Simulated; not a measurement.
**A point defect in SnS2**

The calculation used an electronic-structure code, DFT PBE, scalar-relativistic, plane waves, PAW. Settings: 420 eV cutoff, 2×2×2 k-mesh, shifted by half a step, Gaussian smearing of 0.01 eV, collinear spin in charge 0 alone.

Host crystal, relaxed:

```xyz
12
Lattice="0.0000 5.2752 5.2752 5.2752 0.0000 5.2752 5.2752 5.2752 0.0000" Properties=species:S:1:pos:R:3 pbc="T T T"
Sn    1.3188    3.9564    3.9564
Sn    3.9564    1.3188    3.9564
Sn    3.9564    3.9564    1.3188
Sn    1.3188    1.3188    1.3188
S     9.2669    6.5586    6.5586
S     6.5586    9.2669    6.5586
S     6.5586    6.5586    9.2669
S     9.2669    9.2669    9.2669
S     3.9210    6.6293    6.6293
S     6.6293    3.9210    6.6293
S     6.6293    6.6293    3.9210
S     3.9210    3.9210    3.9210
```

Supercell of 48 atoms, rows in host cell vectors: -1 1 1; -1 1 -1; -1 -1 1. Atoms relax at the host's cell, keeping the symmetry that the supercell leaves at the site. The cell is small, so energies carry finite-size errors of tenths of an eV. The host's Kohn–Sham gap is 1.20 eV. Atoms are taken from and returned to the elements' standard states. Charged cells are corrected for image charges with the computed static dielectric tensor (mean 14.0) and aligned with the host's potential at far atoms (alignment terms reach 0.05 eV). No band-filling term is added, and the Fermi level counts from the host's valence band top.

The defect is an interstitial at (0.500, 0.500, 0.500) of the host cell.

```json
{"charge": "+1", "E_f at the valence band top (eV)": "-3.26", "over the neutral state (eV)": "-1.49", "moment (μB)": "0.00", "largest move (Å)": "0.05", "atoms near the site": "4 S at 2.39 Å"}
{"charge": "0", "E_f at the valence band top (eV)": "-1.77", "over the neutral state (eV)": "0.00", "moment (μB)": "1.00", "largest move (Å)": "0.04", "atoms near the site": "4 S at 2.38 Å"}
```

Among the charges computed the stable one is +1 at the valence band top and stays so across the gap. In charge 0 the extra carrier would gain by moving to a band edge of the host, so it isn't bound in the gap. In charge 0 the cell has partly filled bands: a level of the defect may be part filled, the carrier may sit in the host's bands, or levels may cross between the k points, so transitions that involve it are doubtful. Other sites of the defect weren't tried.

(1) Which element is it? Judge by the nearest distance in charge 0 and covalent radii.
A. Li
B. Ba
C. Sc
D. P
E. O

Results:

(1) A. The nearest neighbour is S at 2.38 Å, and the summed covalent radii with S are 3.20 Å for Ba, 2.33 Å for Li, 1.71 Å for O, 2.12 Å for P, 2.75 Å for Sc, so Li fits best. Bonds can miss such sums by a tenth of an ångström or more.

Time and hardware: 6 of the runs behind this needed 3.3 s to 2 min of wall time each (median 17 s), on 1 to 10 threads of various Arm Neoverse and Intel Xeon processors (where recorded). For example: PBE single point (48 atoms), 8 s on 4 threads; PBE relaxation (2 runs, 49 atoms), 45 s to 2 min each on 4 threads. Launch command of the longest: `dft run input.yaml --threads 4 --pin off --max-ram 10240MiB --backend cpu --events-out ev --progress --plain --runs-dir out`. Each time covers all that its run computed. Some machines were shared with other jobs. The program was a development build.
